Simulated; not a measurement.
The system is SiO2.

```
Si O
1.0
     4.91497    0.00000    0.00000
    -2.45748    4.25649    0.00000
     0.00000    0.00000    5.43130
Si O
3 6
Direct
  0.46891 0.00000 0.33333
  0.00000 0.46891 0.66667
  0.53109 0.53109 0.00000
  0.85583 0.58661 0.88178
  0.73078 0.14417 0.54844
  0.41339 0.26922 0.21511
  0.14417 0.73078 0.45156
  0.58661 0.85583 0.11822
  0.26922 0.41339 0.78489
```

The cell comes from a database or a generator and needn't be the stable form of this composition.

Program: an electronic-structure code. Alike in all runs: potentials or basis built-in PAW; no spin polarisation; cell as given.

Task: Order these runs on this cell by their pressure, lowest first.
A. level PBE; k mesh 2 × 2 × 2; cutoff (eV) 420; smearing fermi-dirac 0.05 eV; mesh quality coarse
B. level LDA; k mesh 6 × 6 × 5; cutoff (eV) 420; smearing fermi-dirac 0.05 eV; points for each segment of the path 10; mesh quality not flagged
C. level r2SCAN; k mesh 6 × 6 × 5; cutoff (eV) 500; smearing fermi-dirac 0.05 eV; points for each segment of the path 10; mesh quality not flagged
D. level RPBE; k mesh 6 × 6 × 5; cutoff (eV) 420; smearing fermi-dirac 0.05 eV; points for each segment of the path 10; mesh quality not flagged
E. level PBEsol; k mesh 6 × 6 × 6; cutoff (eV) 420; smearing fixed; level pbesol; run kind scf; mesh quality not flagged

Result: B (-2.0 GPa), C (0.0 GPa), E (2.6 GPa), A (5.5 GPa), D (9.0 GPa).

Caveats: some runs use coarse meshes; the PAW data sets come from PBE, with cores solved anew for the run's functional, which leaves a small shift of forces and pressure (some runs); the potentials were made for another functional, which shifts forces and pressure (some runs).

Not every run made on this cell is shown here.

Wall-clock times with 9 atoms in the input: PBE single point, 0.46 s on 4 threads; PBEsol band structure, 4.7 s on 2 threads; RPBE band structure, 9.3 s on 4 threads; LDA band structure, 18 s on 4 threads; r2SCAN band structure, 26 s on 4 threads. They ran on AMD EPYC 7R13 (Zen 3) or Arm Neoverse V2. Launch command of the longest: `dft run input.yaml --threads 4 --pin off --max-ram 11264MiB --backend cpu --events-out ev --progress --plain --runs-dir out`. Each time covers all that its run computed. The hosts were shared, and the program was a development build.
